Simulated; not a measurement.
# TiS2 (P-3m1) in the unnamed code: atomic charges with LDA

Aim: the atomic charges of TiS2 with LDA.

All numbers are computed with the unnamed code; they aren't measurements. Logs are shortened: lines on timing, memory, paths and dates and some standing lists are left out, and cuts for length are marked.

### Step 1. The structure

The structure is trigonal, space group P-3m1 (No. 164). Conventional cell: a = 3.412 Å, b = 3.412 Å, c = 5.695 Å, α = 90.00°, β = 90.00°, γ = 120.00°. Ti (site symmetry -3m) has 6 S at 2.43 Å as nearest neighbours. S (site symmetry 3m) has 3 Ti at 2.43 Å as nearest neighbours.

### Step 2. Atomic charges, LDA, collinear spin, ferromagnetic start

The input, input.yaml:

```yaml
crystal:
  lattice:
    - [3.412, 0.0, 0.0]
    - [-1.706, 2.9548786777, 0.0]
    - [0.0, 0.0, 5.695]
  atoms:
    - { symbol: Ti, position: [0.0, 0.0, 0.0], spin: 1.0 }
    - { symbol: S, position: [0.6666666667, 0.3333333333, 0.75] }
    - { symbol: S, position: [0.3333333333, 0.6666666667, 0.25] }
hamiltonian:
  xc: lda
  pseudopotentials: { kind: paw, xc_functional: lda, accuracy: standard }
magnetization:
  spin_polarized: true
kpoints:
  mp_grid: { grid: [9, 9, 5] }
scf:
  occupations: { method: gaussian, width: 0.05 }
output:
  forces: true
  stress: true
  eigenvalues: true
  bader: true
  populations: intrinsic
```

Potentials or basis: JTH PAW LDA.

On the command line:

```bash
$ dft run input.yaml --threads 2 --pin off --max-ram 5120MiB --backend cpu --events-out ev --progress --plain --runs-dir out
```

Log:

```text
Warning: the checks of this Ti dataset prove no rule for summing its radial tables, as where they were carried onto another mesh than they were made on, and Gregory's rule is taken, under which a leading mesh point left out moves its sums only by what lay on the interval it spanned. That does not make them correct, and they differ from Quantum ESPRESSO's on this file; a re-export a fraction of a mesh step off can move them. hamiltonian.pseudopotentials.radial_quadrature: simpson_from_first_knot sums it by `pw.x`'s rule; on a PAW file no value gives `pw.x`'s numbers. What more to know: hamiltonian.pseudopotentials.radial_quadrature, in the input reference
Warning: the checks of this S dataset prove no rule for summing its radial tables, as where they were carried onto another mesh than they were made on, and Gregory's rule is taken, under which a leading mesh point left out moves its sums only by what lay on the interval it spanned. That does not make them correct, and they differ from Quantum ESPRESSO's on this file; a re-export a fraction of a mesh step off can move them. hamiltonian.pseudopotentials.radial_quadrature: simpson_from_first_knot sums it by `pw.x`'s rule; on a PAW file no value gives `pw.x`'s numbers. What more to know: hamiltonian.pseudopotentials.radial_quadrature, in the input reference
Warning: RAYON_NUM_THREADS=2 ignored (pool sized by the plan → 2); use --threads N
Ti: projections on atomic orbitals take those of the free atom [Ne] 3s2 3p6 3d2 4s2, of charge +0.00 (hamiltonian.pseudopotentials.projection_atoms); the dataset's partial waves leave at most 1.3e-4 of an orbital's norm unspanned inside its sphere
Engine: dft, x86_64-unknown-linux-gnu
Pseudopotentials: kind: paw
Pseudopotential: Ti, paw, valence charge 12, recommended cutoff 1230 eV (normal), Ti.paw
Pseudopotential: S, paw, valence charge 6, recommended cutoff 750 eV (normal), S.paw
Functional definition: SPW92
  exchange = slater_x
  correlation = pw_c
Crystal: 3 atoms, lattice volume = 57.417 Å³
Basis set: ecut = 1230 eV, 5637 PW (Γ)
Bands: 17, of which v1, the nominal top of the filled ones, is band 12 counted from 1 (11 counted from 0)
Symmetry: 12 space group operations
Space group: P-3m1 (ITA 164), of the structure as read, at distance tolerance 3.9e-5 Å
Magnetic group: BNS 164.85 (UNI 1315), of the structure as read, at distance tolerance 3.9e-5 Å
k-points: 50 of 405
Non-local potential: Ti, projectors of the file, l = 0: 2, l = 1: 2, l = 2: 2
Non-local potential: S, projectors of the file, l = 0: 2, l = 1: 2
PAW form: compensated (Kresse and Joubert's): semilocal exchange-correlation on the pseudo side sees the compensation charge
PAW one-centre angular grid: Ti, 590 points (default); XC on 64 Gauss nodes
PAW one-centre angular grid: S, 110 points (default); XC on 84 of its mesh's 836 points in the sphere
Initial density: superposition of atomic densities (chi_scale 0.1, normalization cell, long waves kept (reshape's long-wave potential 0.03 eV rms))
Starting moments: Σ|m| = 1 μB on 1 of 3 sites
Initial wavefunctions: pseudopotential atomic-orbital guess
Functional: x = slater, c = lda
SCF iter   1: F=—  HF=-4190.367189 eV  |F-HF|=—  |Δ(HF+E_count)|=         —  Δρ=5.80e-2 (↑5.80e-2 ↓3.34e-2)  dr2=3.89e0  dr2_m=3.07e-1  M=0.000 μB ∫|m|=0.079 μB  β_m=0.30  ethr=3.10e-3  ⟨swp⟩=11.7  Hψ=15626  notcnv=0
Mixer restart at iter 1: flushing history
preconditioner: auto → none  [insulator: Δε(μ)=0.151 eV  Ē_g=7.812 eV  σ=0.050 eV  W_gap=0.96  n_scr=10 (ndim 8)  ℏωp=19.6 eV  f_vac=0.003  D(μ)=0.02/eV (n_scr^D=0)  ε∞_Penn≈7.3]
SCF iter   2: F=—  HF=-4189.680936 eV  |F-HF|=—  |Δ(HF+E_count)|=   6.86e-1  Δρ=2.86e-2 (↑2.86e-2 ↓2.15e-2)  dr2=4.86e-1  dr2_m=1.49e-1  M=0.025 μB ∫|m|=0.056 μB  β_m=0.38  ethr=3.10e-3  ⟨swp⟩=3.6  Hψ=4553  notcnv=0  defer=96
preconditioner: auto → Kerker (q_TF=auto, 2.359 Å⁻¹)  [metal: Δε(μ)=0.012 eV  Ē_g=7.395 eV  σ=0.050 eV  W_gap=0.14  n_scr=10 (ndim 8)  ℏωp=19.6 eV  f_vac=0.004  D(μ)=0.90/eV (n_scr^D=2)]
spin=Collinear: Kerker preconditioning applied to the charge; magnetization (m = ρ↑ − ρ↓) channel mixes plain (no charge-response kernel on spin).
SCF iter   3: F=—  HF=-4189.609629 eV  |F-HF|=—  |Δ(HF+E_count)|=   7.13e-2  Δρ=1.29e-2 (↑1.29e-2 ↓1.26e-2)  dr2=7.46e-2  dr2_m=3.90e-2  M=0.017 μB ∫|m|=0.040 μB  β_m=0.63  ethr=2.02e-3  ⟨swp⟩=2.5  Hψ=2802  notcnv=0  defer=96
SCF iter   4: F=—  HF=-4189.601074 eV  |F-HF|=—  |Δ(HF+E_count)|=   8.56e-3  Δρ=2.72e-3 (↑2.72e-3 ↓1.75e-3)  dr2=1.71e-2  dr2_m=6.71e-4  M=0.001 μB ∫|m|=0.012 μB  β_m=0.82  ethr=3.11e-4  ⟨swp⟩=2.7  Hψ=2595  notcnv=0  defer=96
SCF iter   5: F=—  HF=-4189.598564 eV  |F-HF|=—  |Δ(HF+E_count)|=   2.51e-3  Δρ=8.75e-4 (↑8.38e-4 ↓8.75e-4)  dr2=2.82e-3  dr2_m=4.74e-7  M=-0.000 μB ∫|m|=0.001 μB  β_m=0.91  ethr=7.14e-5  ⟨swp⟩=3.0  Hψ=2945  notcnv=0  defer=96
SCF iter   6: F=—  HF=-4189.598283 eV  |F-HF|=—  |Δ(HF+E_count)|=   2.81e-4  Δρ=1.70e-4 (↑1.44e-4 ↓1.70e-4)  dr2=5.26e-5  dr2_m=2.33e-7  M=-0.000 μB ∫|m|=0.000 μB  β_m=0.95  ethr=1.17e-5  ⟨swp⟩=2.0  Hψ=3293  notcnv=0  defer=96
SCF iter   7: F=—  HF=-4189.598275 eV  |F-HF|=—  |Δ(HF+E_count)|=   7.35e-6  Δρ=6.11e-5 (↑5.19e-5 ↓6.11e-5)  dr2=1.04e-5  dr2_m=3.03e-8  M=-0.000 μB ∫|m|=0.000 μB  β_m=0.98  ethr=2.19e-7  ⟨swp⟩=2.0  Hψ=2810  notcnv=0  defer=96
SCF iter   8: F=—  HF=-4189.598274 eV  |F-HF|=—  |Δ(HF+E_count)|=   1.09e-6  Δρ=3.07e-5 (↑3.07e-5 ↓2.21e-5)  dr2=3.31e-6  dr2_m=1.16e-8  M=-0.000 μB ∫|m|=0.000 μB  β_m=0.99  ethr=4.32e-8  ⟨swp⟩=3.0  Hψ=3033  notcnv=0  defer=96
SCF iter   9: F=—  HF=-4189.598275 eV  |F-HF|=—  |Δ(HF+E_count)|=   3.48e-7  Δρ=1.18e-5 (↑1.18e-5 ↓1.07e-5)  dr2=5.62e-7  dr2_m=2.25e-10  M=-0.000 μB ∫|m|=0.000 μB  β_m=0.99  ethr=1.38e-8  ⟨swp⟩=1.4  Hψ=1854  notcnv=0  defer=96
SCF iter  10: F=—  HF=-4189.598275 eV  |F-HF|=—  |Δ(HF+E_count)|=   2.08e-9  Δρ=2.76e-6 (↑2.76e-6 ↓2.19e-6)  dr2=2.77e-8  dr2_m=5.86e-11  M=0.000 μB ∫|m|=0.000 μB  β_m=1.00  ethr=2.34e-9  ⟨swp⟩=2.5  Hψ=2458  notcnv=0  defer=96
SCF iter  11: F=-4189.598275 eV  HF=-4189.598275 eV  |F-HF|=1.03e-10  |Δ(HF+E_count)|=   1.28e-9  Δρ=3.50e-7 (↑3.44e-7 ↓3.50e-7)  dr2=3.23e-10  dr2_m=1.64e-12  M=0.000 μB ∫|m|=0.000 μB  ethr=1.15e-10  ⟨swp⟩=13.5  Hψ=10098  notcnv=0
SCF 1 converged in 11 iterations: F = -4189.598275 eV  dr2 = 3.23e-10
WARN: the starting moments were not kept: the SCF closed with an absolute magnetisation of 2.2e-6 μB, where they sum to 1 μB in size (1 site). That is at most 0.1 of that sum. Measured as dr2_m measures the in/out step, that magnetisation stands 6.6e-13 eV from none, at or under the dr2_threshold of 1.0e-7 eV: it is no larger than a step whose dr2_m would equal this threshold. The system may hold no moment; this SCF shows only that its start led to no more than that. To try another start: raise the starting moments (crystal.atoms[].spin, magnetization.per_species, magnetization.initial_magnetization, or on a non-collinear deck that types none of these the spinor_matrix: blocks that start its atoms; where the total moment is fixed, keep their sum and leave initial_magnetization as it is; typed ones take the place of any that the run laid by itself, positive ones on a crystal's lanthanoids without a Hubbard term where scf.initial_density.shell_occupations: [] is typed) or, if the notice of its spin-set hold's release reads "site moments contracting" or "site moments show no strong build", lengthen the hold (scf.mixing.spin_hold: { on: { confirm: 4 } }). Each may lead to a state that holds a moment. A second SCF, from the converged charge density, with the starting moments and any scf.initial_density.shell_occupations laid on it anew, would have followed, and was not run: the deck does not ask for one (magnetization.retry_lost_moments is false, the default). To let it run, set magnetization.retry_lost_moments: true and run the deck again, where that key's refused combinations let it; where memory then withholds it, that run's warning says so.
SCF converged after 11 iterations
Magnetization: 0.0000 μB (12.0000 up, 12.0000 down)
Absolute magnetization: 0.0000 μB (∫|ρ↑−ρ↓|, with the PAW one-centre terms)
Spin contamination: 0.0000 ħ² per cell (⟨S²⟩ above its minimum at these occupations)
Per-site moments (μB) at R_I (Å): [(-6.272901528309775e-7, 1.0026079926282114), (5.360637408063305e-7, 1.0026079926282114), (5.360637408047051e-7, 1.0026079926282114)]
Free energy (F): -4189.598275 eV
Harris-Foulkes:  -4189.598275 eV  (|F-HF|=1.03e-10)
Internal energy: -4189.597246 eV  (E = F + TS)
E sigma→0 (E₀):  -4189.597760 eV
Entropy (-TS):   -0.001029 eV (-0.343 meV/atom)
Fermi energy:    7.703358 eV
--- Per-component energies (eV) ---
  E_band       = -213.705159
  E_kinetic    = 449.373320
  E_local      = -1615.956689  (includes V_loc(G=0)·N_el)
  E_nonlocal   = 142.020699
  E_hartree    = 617.454527
  E_xc         = -374.079915
  E_vxc        = -419.231475  (∫ρ·V_xc dr)
  E_paw        = -2019.307655  (= ΣΔE_a)
  E_vpaw       = -4.820340  (= ΣTr[D̂ρ^β])
  E_aug_tail   = -0.000066  (compensation charges beyond the density's cutoff)
  E_ewald      = -1389.101467
  E_smearing   = -0.001029  (= −TS)
  E_closure    = 0.000000  (closes the sum)
  Σ components = -4189.598275   (vs F -4189.598275, Δ=0.00e0)
--- Forces (eV/Å), atoms counted from 1 ---
  atom   1  Ti     0.00000000    -0.00000000     0.00000000
  atom   2  S      0.00000000    -0.00000000     0.41188369
  atom   3  S      0.00000000     0.00000000    -0.41188369
  max |Σ_I F_I| component: 1.11e-16 eV/Å
--- Stress (GPa, compression-positive) ---
       -6.616205       0.000000       0.000000
       -0.000000      -6.616205      -0.000000
        0.000000      -0.000000      -5.101977
  P = ⅓ Tr σ = -6.1115 GPa (-61.115 kbar)
--- Band table (eV; the first three rows and the last of 100) ---
  k-point 0 ↑: bands = ["-49.3058", "-25.8508", "-25.8077", "-25.8077", "-5.9960", "-4.2837", "2.3263", "4.9552", "4.9552", "7.7113", "7.8125", "7.8125", "8.1491", "8.1491", "8.5399", "11.1574", "11.1574"]
  k-point 1 ↑: bands = ["-49.3058", "-25.8509", "-25.8077", "-25.8077", "-5.8967", "-4.4643", "2.7078", "4.9706", "4.9706", "6.8407", "7.7476", "7.7476", "8.1433", "8.1433", "8.9067", "11.2640", "11.2640"]
  k-point 2 ↑: bands = ["-49.3058", "-25.8510", "-25.8077", "-25.8077", "-5.6665", "-4.8171", "3.6083", "4.9962", "4.9962", "5.5457", "7.6482", "7.6482", "8.1320", "8.1320", "9.1261", "11.4377", "11.4377"]
  k-point 49 ↓: bands = ["-49.2915", "-25.9003", "-25.9003", "-25.8208", "-4.0827", "-4.0827", "3.3340", "3.3340", "3.8061", "4.7665", "5.4909", "5.4909", "8.8182", "9.1433", "9.1433", "11.2905", "11.2905"]
--- intrinsic populations: 3 sites ---
  site symbol       q [e]    m [muB]
     0     Ti     11.2421    -0.0000
     1      S      6.3790     0.0000
     2      S      6.3790     0.0000
  spilling = -0.000000 (of n_electrons = 24.000000)
--- Bader charges: 3 sites ---
  site symbol  charge [e]  shift [e]    m [muB]
     0     Ti      1.6621     0.0004     0.0000
     1      S     -0.8310     0.0002     0.0000
     2      S     -0.8310     0.0002     0.0000
  estimated error of the sums over rays = 4.9e-4 e
```

It took 23 s on 2 threads of Intel Xeon Platinum 8375C at 2.90GHz (Ice Lake), shared host; peak memory 0.77 GiB.

What came out:

| Item | Value |
| --- | --- |
| Free energy | -4189.5983 eV |
| Pressure | -6.1 GPa |
| Largest force | 0.412 eV/Å |
| Band gap on the k mesh | none (metal or under the smearing width) |
| Net moment | 0.00 μB per cell |
| Absolute moment | 0.00 μB per cell |
| Bader charges | Ti +1.66; S -0.83 e |

Forces on the atoms (eV/Å):
```
Ti   0.000  0.000  0.000
S    0.000  0.000  0.412
S    0.000  0.000 -0.412
```

Stress tensor (GPa, compression positive):
```
-6.62  0.00  0.00
 0.00 -6.62  0.00
 0.00  0.00 -5.10
```

Caveat: the starting moments weren't kept.
